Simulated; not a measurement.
Space group I4/mmm (No. 139). a = 3.899 Å, b = 3.899 Å, c = 9.529 Å, α = 90.00°, β = 90.00°, γ = 90.00°
| atom | site | symmetry | x | y | z |
| --- | --- | --- | --- | --- | --- |
| Li | 2a | 4/mmm | 0.0000 | 0.0000 | 0.0000 |
| Cu | 4d | -4m2 | 0.0000 | 0.5000 | 0.2500 |
| P | 4e | 4mm | 0.0000 | 0.0000 | 0.3867 |

Equation of state of this LiCu2P2 structure (not necessarily the ground state), with shape and atoms relaxed at each volume where symmetry leaves them free. It has no gap at any of these volumes. Level of theory: DFT PBE, scalar-relativistic, plane waves, PAW.

Settings: cutoff 420 eV, Γ-centred mesh 14×14×14 on the computed 5-atom cell, Gaussian smearing of 0.10 eV; no spin polarisation.

```json
{"V (Å³/atom)": "12.751", "E − E(largest V) (meV/atom)": "39.48", "P (GPa)": "15.27"}
{"V (Å³/atom)": "13.186", "E − E(largest V) (meV/atom)": "4.80", "P (GPa)": "10.45"}
{"V (Å³/atom)": "13.620", "E − E(largest V) (meV/atom)": "-17.81", "P (GPa)": "6.36"}
{"V (Å³/atom)": "14.055", "E − E(largest V) (meV/atom)": "-30.22", "P (GPa)": "2.91"}
{"V (Å³/atom)": "14.490", "E − E(largest V) (meV/atom)": "-34.02", "P (GPa)": "0.00"}
{"V (Å³/atom)": "14.924", "E − E(largest V) (meV/atom)": "-30.54", "P (GPa)": "-2.48"}
{"V (Å³/atom)": "15.359", "E − E(largest V) (meV/atom)": "-20.89", "P (GPa)": "-4.58"}
{"V (Å³/atom)": "15.939", "E − E(largest V) (meV/atom)": "0.00", "P (GPa)": "-6.88"}
```

Q: Fit a third-order Birch–Murnaghan equation to E(V).

A: V0 = 14.49 Å³/atom, B0 = 89 GPa, B0' = 4.5.

Wall time of the runs with 5 atoms in the input, where recorded: PBE fixed-volume relaxation (7 runs), 85 s to 2.2 min each; PBE cell relaxation, 2.2 min. They ran on one thread (processor not recorded). The times give a sense of scale, and aren't a controlled comparison. The program was a development build.
